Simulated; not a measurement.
TiPd under changes of volume

One of the cells (16.079 Å³/atom); the others are scaled copies at fixed shape and fractional positions:

```
Pd Ti
1.0
     3.18000    0.00000    0.00000
     0.00000    3.18000    0.00000
     0.00000    0.00000    3.18000
Pd Ti
1 1
Direct
  0.00000 0.00000 0.00000
  0.50000 0.50000 0.50000
```

```yaml
Program: an electronic-structure code
Functional: PBEsol
Potentials_or_basis: all-electron LAPW, scalar-relativistic
Cutoff: 272 eV (chosen from the basis error)
Basis_error_allowed: 0.0005 eV/atom
k_mesh: 8 × 8 × 8
Occupations: fermi-dirac, width 0.05 eV
Spin: no spin polarisation
```

| volume (Å³/atom) | energy over the lowest point (meV/atom) | pressure (GPa) |
| --- | --- | --- |
| 15.114 | ? | ? |
| 15.436 | 0.00 | -0.6 |
| 15.757 | 4.70 | -3.9 |
| 16.079 | 15.65 | -6.9 |
| 16.400 | 32.18 | -9.5 |
| 16.722 | 53.67 | -11.8 |
| 17.043 | 79.56 | -13.9 |

Task: What does the run at 15.114 Å³/atom give?

Result: Energy over the lowest point 2.33 meV/atom; pressure 3.1 GPa.

Worked out: A Birch-Murnaghan fit of order 3 (a polynomial in V^(-2/3)) to the other rows has its minimum at 15.38 Å³/atom, just outside them, with B0 = V·E''(V) = 171 GPa and B' = 4.5. It gives 2.31 meV/atom at 15.114 Å³/atom, against the run's 2.33, and -dE/dV = 3.0 GPa, against 3.1.

Energies are extrapolated to zero smearing.

Run times: 7 timed runs behind this (PBEsol single point; inputs of 2 atoms) took 19 to 22 s of wall time each (median 20 s), on one thread of Arm Neoverse N1. Launch command: `dft run input.yaml --threads 1 --pin off --max-ram 3072MiB --backend cpu --events-out ev --progress --plain --runs-dir out`. The hosts were shared, so the times are rough. The program was a development build.
